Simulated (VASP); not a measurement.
# CaF₂: optical spectrum of independent particles, by functional

CaF₂, Fm-3m (no. 225), 3 atoms in the cell.

| Functional | ε at zero frequency, electronic | Refractive index at 633 nm | Refractive index at 1064 nm | Direct gap on the mesh (eV) | Time (s) |
|---|---|---|---|---|---|
| PBE | 2.28 | 1.52 | 1.51 | 7.54 | 7.3 |
| LDA | 2.35 | 1.55 | 1.54 | 7.17 | 6.2 |
| PBEsol | 2.32 | 1.53 | 1.53 | 7.36 | 7.7 |
| r2SCAN | 2.15 | 1.47 | 1.47 | 8.21 | 42 |
| TB-mBJ | 1.91 | 1.39 | 1.38 | 10.25 | 71 |
| AM05 | 2.30 | 1.53 | 1.52 | 7.59 | 9.4 |

Limits: The pull between electron and hole is left out; rows 1, 2, 3, 4, 6: the onset follows the functional's gap, which semilocal functionals usually make too small.

## Input of the first row

INCAR:
```
SYSTEM = CaF2
PREC     = Accurate       ! precision mode
ENCUT    = 460            ! plane-wave cutoff, eV
ISMEAR   = 0              ! smearing method
SIGMA    = 0.02           ! smearing width, eV
EDIFF    = 1E-7           ! SCF threshold, eV
LASPH    = .TRUE.         ! aspherical terms in the spheres
KPAR     = 4            
LWAVE    = .TRUE.         ! write WAVECAR
LCHARG   = .FALSE.        ! write CHGCAR
LOPTICS  = .TRUE.         ! frequency-dependent dielectric function
ALGO     = Normal         ! electronic algorithm
NBANDS   = 32             ! bands
NEDOS    = 2000           ! points of the DOS
CSHIFT   = 0.1          
GGA      = PE             ! functional
```

KPOINTS:
```
k-points
0
Gamma
  10 10 10
```

POSCAR:
```
CaF2
1.0
    0.0000000000      2.7310000000      2.7310000000
    2.7310000000      0.0000000000      2.7310000000
    2.7310000000      2.7310000000      0.0000000000
Ca F
1 2
Direct
    0.0000000000      0.0000000000      0.0000000000
    0.7500000000      0.7500000000      0.7500000000
    0.2500000000      0.2500000000      0.2500000000
```

Commands:
```
cat potpaw_PBE.64/Ca_sv/POTCAR potpaw_PBE.64/F/POTCAR > POTCAR
mpirun -np 4 vasp_std > vasp.out
```

Changes of the last row against the first:
```
- GGA = PE
+ GGA = AM
```

VASP 6.6.1 took 7.3 s on 4 cores (Intel Xeon 6975P-C (Granite Rapids)), a shared host.
